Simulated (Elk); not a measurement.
An Elk run on SmP with settings drawn from a wide range, so not all are converged; totals and levels move with the basis, and no second program has checked them. The calculation used Elk 11.2.3 with local patches, DFT, LDA (Perdew-Zunger), all-electron APW+lo, Dirac cores, scalar-relativistic bands. Elk's input is in atomic units.

Command: `OMP_NUM_THREADS=1 elk`

```
tasks
  0
  110
  115
  15

xctype
  2

rgkmax
  7.5

gmaxvr
  16

lmaxapw
  8

lmaxo
  6

lmaxi
  4

nrmtscf
  2

nempty
  8

epspot
  1e-05

epsengy
  0.0001

maxscl
  100

swidth
  0.004

stype
  3

lradstp
  2

mixtype
  1

hmaxvr
  4

reducebf
  0.5

spinpol
  .true.

tforce
  .true.

autolinengy
  .true.

sppath
  './'

avec
  0.00000000000 5.47845474786 5.47845474786
  5.47845474786 0.00000000000 5.47845474786
  5.47845474786 5.47845474786 0.00000000000

atoms
  2
  'Sm.in'
  1
  0.000000000000 0.000000000000 0.000000000000   0.000 0.000 -0.200
  'P.in'
  1
  0.500000000000 0.500000000000 0.500000000000   0.000 0.000 0.000

ngridk
  5 5 5
```

Muffin-tin radii in the species files: Sm 2.80, P 2.20 bohr.

The cell comes from COD entry 9008718, which wasn't checked; take it as a given geometry. The listed cell was then made from it by scaling, straining or moving an atom.

**Question.** What does the run give?

**Answer.** It refused before any iteration.
```
Error(init0): requested spin-polarised run with spin-unpolarised
 exchange-correlation functional
```

Cost: the Elk run behind this (2 atoms in its input) lasted 0.03 s of wall time on one thread (processor not recorded).
